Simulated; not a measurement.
All numbers below come from an electronic-structure code, DFT PBE, scalar-relativistic, plane waves, PAW. Settings: cutoff 420 eV, Γ-centred meshes spaced at most about 0.3 Å⁻¹, and about 0.25 Å⁻¹ or finer for metals (2π included), Gaussian smearing. No spin polarisation.

Each guess is relaxed in cell and atoms at zero pressure, on a coarse mesh first where it starts far from rest and then on a converged one. The steps can't lower the symmetry of the start, but it can rise. Energies are static (0 K, no zero-point motion).

Two unrelaxed guesses for Al₄W:

A.

```cif
data_structure
_symmetry_space_group_name_H-M 'I4/mmm'
_symmetry_Int_Tables_number 139
_cell_length_a 4.3391
_cell_length_b 4.3391
_cell_length_c 7.9495
_cell_angle_alpha 90.000
_cell_angle_beta 90.000
_cell_angle_gamma 90.000
_cell_volume 149.67
loop_
_atom_site_label
_atom_site_type_symbol
_atom_site_symmetry_multiplicity
_atom_site_Wyckoff_symbol
_atom_site_fract_x
_atom_site_fract_y
_atom_site_fract_z
_atom_site_occupancy
Al1 Al 4 e 0.50000 0.50000 0.24815 1
Al2 Al 4 c 0.00000 0.50000 0.00000 1
W1 W 2 a 0.00000 0.00000 0.00000 1
```

B.

```cif
data_structure
_symmetry_space_group_name_H-M 'Pm-3m'
_symmetry_Int_Tables_number 221
_cell_length_a 4.2753
_cell_length_b 4.2753
_cell_length_c 4.2753
_cell_angle_alpha 90.000
_cell_angle_beta 90.000
_cell_angle_gamma 90.000
_cell_volume 78.14
loop_
_atom_site_label
_atom_site_type_symbol
_atom_site_symmetry_multiplicity
_atom_site_Wyckoff_symbol
_atom_site_fract_x
_atom_site_fract_y
_atom_site_fract_z
_atom_site_occupancy
Al1 Al 3 d 0.50000 0.00000 0.00000 1
Al2 Al 1 b 0.50000 0.50000 0.50000 1
W1 W 1 a 0.00000 0.00000 0.00000 1
```

Question: Do they relax into the same structure? If not, which is lower?

Answer: No. A ends lower, by 154 meV/atom. A: I4/mmm at 15.0 Å³/atom → I4/mmm at 20.2 Å³/atom; B: Pm-3m at 15.6 Å³/atom → Pm-3m at 23.9 Å³/atom. Counting all near atoms (those within 1.25 times the shortest distance at each site; a plus sign parts nearer from farther groups; a slash parts the counts of unlike sites), the end of A has Al 1+4/2+4, W 6 and the end of B has Al 2/12+8, W 6. End of A. Conventional cell: a = 4.875 Å, c = 8.480 Å. Al on a site of symmetry 4mm has 1 W at 2.57 Å; Al on a site of symmetry mmm is surrounded by 2 W at 2.44 Å; W is surrounded by 6 Al at 2.44–2.57 Å. End of B. Conventional cell: a = 4.922 Å. Al on a site of symmetry 4/mmm has 2 W at 2.46 Å and 12 Al at 3.48 Å; around Al on a site of symmetry m-3m lie 12 Al at 3.48 Å (long contacts); around W lie 6 Al at 2.46 Å.

Ends held by symmetry can be saddle points. Neither end is the lowest form computed: that has space group Cm (No. 8), is reached from a Materials Project cell and lies 0.81 eV/atom below the better end. Even the lowest of the cells shown lies +0.66 eV/atom against the elements. Spin–orbit coupling, which can matter for W, is left out. Some candidate types were left out of the draw beforehand, so a known form may be missing.
